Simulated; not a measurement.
Method: DFT PBE, scalar-relativistic, plane waves, PAW, and for the lanthanide a 4f-in-core norm-conserving potential. Settings: cutoff 690 eV, Γ-centred meshes spaced at most about 0.3 Å⁻¹, and about 0.25 Å⁻¹ or finer for metals (2π included), Gaussian smearing. No spin polarisation.

All energies are static (0 K, no zero-point motion).

Compare these two cells of TmMg, each relaxed at this level.

A.

```
CELL_PARAMETERS angstrom
1.71635 0.99094 5.34980
-1.71635 0.99094 5.34980
0.00000 -1.98188 5.34980
ATOMIC_POSITIONS crystal
Tm 0.00000 0.00000 0.00000
Mg 0.50000 0.50000 0.50000
```

B.

```
CELL_PARAMETERS angstrom
3.44908 0.00000 0.00000
-1.72454 2.98699 0.00000
0.00000 0.00000 10.60574
ATOMIC_POSITIONS crystal
Tm 0.66667 0.33333 0.25000
Tm 0.33333 0.66667 0.75000
Mg 0.00000 0.00000 0.50000
Mg 0.00000 0.00000 0.00000
```

Problem. Which would you expect to be lower, and how large is the difference?

Solution. They are level within the accuracy (4 meV/atom apart, with B the lower in these runs). A has the CuPt (L1_1) type, space group R-3m (No. 166), 27.3 Å³/atom and no gap on its mesh; B has Tm and Mg ordered on dhcp sites, space group P6_3/mmc (No. 194), 27.3 Å³/atom and no gap. In A, Tm is surrounded by 6 Mg at 3.33 Å and 6 Tm at 3.43 Å; Mg is surrounded by 6 Tm at 3.33 Å and 6 Mg at 3.43 Å. In B, around Tm lie 6 Mg at 3.32 Å and 6 Tm at 3.45 Å; around Mg lie 6 Tm at 3.32 Å and 6 Mg at 3.45 Å. Origin: A, invented; B, invented, then shaken at random and relaxed again. The lowest form computed isn't among them: it has the caesium chloride type, space group Pm-3m (No. 221), 26.1 Å³/atom, is reached from a cell as deposited in COD and lies 85 meV/atom below the best shown.

For metals, differences of a few meV/atom aren't resolved. Cells relaxed within their symmetry can be saddle points. Some structure types and database cells were kept out of the candidates from the start, so a known form may be missing.

The lanthanide is trivalent by construction, without f bands, f moments or other valences.
